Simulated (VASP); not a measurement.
Te2Pd (Merenskyite):

```
Te Pd
1.0
     4.03650    0.00000    0.00000
    -2.01825    3.49571    0.00000
     0.00000    0.00000    5.12620
Te Pd
2 1
Direct
  0.33333 0.66667 0.25000
  0.66667 0.33333 0.75000
  0.00000 0.00000 0.00000
```

```yaml
Program: VASP 6.6.1
Task: relaxation of cell and atoms
Functional: PBEsol
Potentials_or_basis: VASP PAW PBE potentials, release 64 (Te, Pd)
Cutoff: 600 eV
k_mesh: 12 × 12 × 7
Occupations: methfessel-paxton, width 0.1 eV
Spin: no spin polarisation
```

At the start: pressure 2.4 GPa; volume 24.11 Å³/atom.

Where does the relaxation end?

Over 11 steps the energy falls by 19.8 meV/atom and the volume is 23.87 Å³/atom (-1.0 %); space group P-3m1 (No. 164, to 0.05 Å).

The path:
```
step  energy change (eV)  largest force (eV/Å)  pressure (GPa)  volume (Å³)
   1              0.0000                0.7294            2.44        72.33
   2             -0.0037                0.0023           -3.63        76.25
   3             -0.0272                0.3281           -0.97        74.30
   4             -0.0428                0.2413           -0.75        73.53
   5             -0.0570                0.0543            0.29        71.27
   6             -0.0582                0.0044            0.05        71.75
   7             -0.0582                0.0106            0.02        71.80
   8             -0.0590                0.0059           -0.11        71.79
   9             -0.0592                0.0216           -0.22        71.78
  10             -0.0589                0.0246            0.38        71.28
  11             -0.0593                0.0060            0.01        71.61
```

Final structure:
```
Te Pd
1.0
     4.04097    0.00000    0.00000
    -2.02048    3.49958    0.00000
     0.00000    0.00000    5.06369
Te Pd
2 1
Direct
  0.33333 0.66667 0.26722
  0.66667 0.33333 0.73278
  0.00000 0.00000 0.00000
```

Caveat: the PAW data sets were made with another functional, which shifts forces and pressure a little.

Run time: the PBEsol cell relaxation behind this (3 atoms in its input) took 7.9 min of wall time on one MPI rank of AMD EPYC 9R45 (Zen 5). The command was `mpirun -np 1 vasp_std > vasp.out`. The host was shared, so the time is rough.
